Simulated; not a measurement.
Runs of the program on MgTe. Symmetry: Fm-3m, No. 225, cubic system. Conventional cell: a = 5.945 Å, b = 5.945 Å, c = 5.945 Å, α = 90.00°, β = 90.00°, γ = 90.00°. Te (site symmetry m-3m) has 6 Mg at 2.97 Å as nearest neighbours. Mg (site symmetry m-3m) is surrounded by 6 Te at 2.97 Å. The cell comes from a database or a generator and needn't be the stable form of this composition.

| task | level | spin | cell | cutoff (eV) | points for each segment of the path | gap on the mesh (eV) | pressure (GPa) | relaxed volume (Å³/atom) |
| --- | --- | --- | --- | --- | --- | --- | --- | --- |
| band structure | PBE0 | off | as given | 420 | 4 | 1.75 | 0.1 | - |
| relaxation of cell and atoms | PBEsol0 | off | relaxed | 420 | - | (a) | 0.0 | 25.73 |
| band structure | HF | off | as given | 420 | 4 | 6.33 | 3.9 | - |
| band structure | PBEsol0 | off | as given | 420 | 4 | 1.74 | (b) | - |
| band structure | r2SCAN50 | off | as given | 500 | 4 | 3.29 | -0.8 | - |
| single point | PBE0 | SOC, no magnetisation | as given | 420 | - | 1.44 | 0.1 | - |
| relaxation of cell and atoms | HF | off | relaxed | 420 | - | 6.21 | 0.0 | 28.22 |
| relaxation of cell and atoms | PBE0 | off | relaxed | 420 | - | 1.75 | 0.0 | (c) |

Alike in all rows: potentials or basis built-in PAW; k mesh 4 × 4 × 4; smearing fermi-dirac 0.05 eV; the mesh is coarse, so values aren't converged.

Question: Fill in the values left out.

Answer: (a) 1.76; (b) -1.1; (c) 26.32.

Caveats: all runs use coarse meshes; the PAW data sets come from PBE, with cores solved anew for the run's functional, which leaves a small shift of forces and pressure; spin-orbit coupling is left out, which moves the levels of the heavy elements (some runs); the thresholds are loose for stress (some runs); the plane-wave basis is chosen anew once the cell has moved, so the energies of steps on either side of that aren't comparable (some runs).

A k mesh can miss the band edges, and rows without SOC leave out spin-orbit coupling on Te.

Time and hardware: 8 timed runs behind this (inputs of 2 atoms) took 20 to 86 s of wall time each (median 67 s), on 2 threads of Arm Neoverse V1 or Arm Neoverse V2. Among them: PBE0 cell relaxation, 20 s; PBEsol0 cell relaxation, 30 s; PBE0 single point with spin-orbit coupling, 60 s; HF band structure, 75 s; PBEsol0 band structure, 83 s; r2SCAN50 band structure, 86 s. Launch command: `dft run input.yaml --threads 2 --pin off --max-ram 5632MiB --backend cpu --events-out ev --progress --plain --runs-dir out`. Each time covers all that its run computed. The hosts were shared, so the times are rough. The program was a development build.
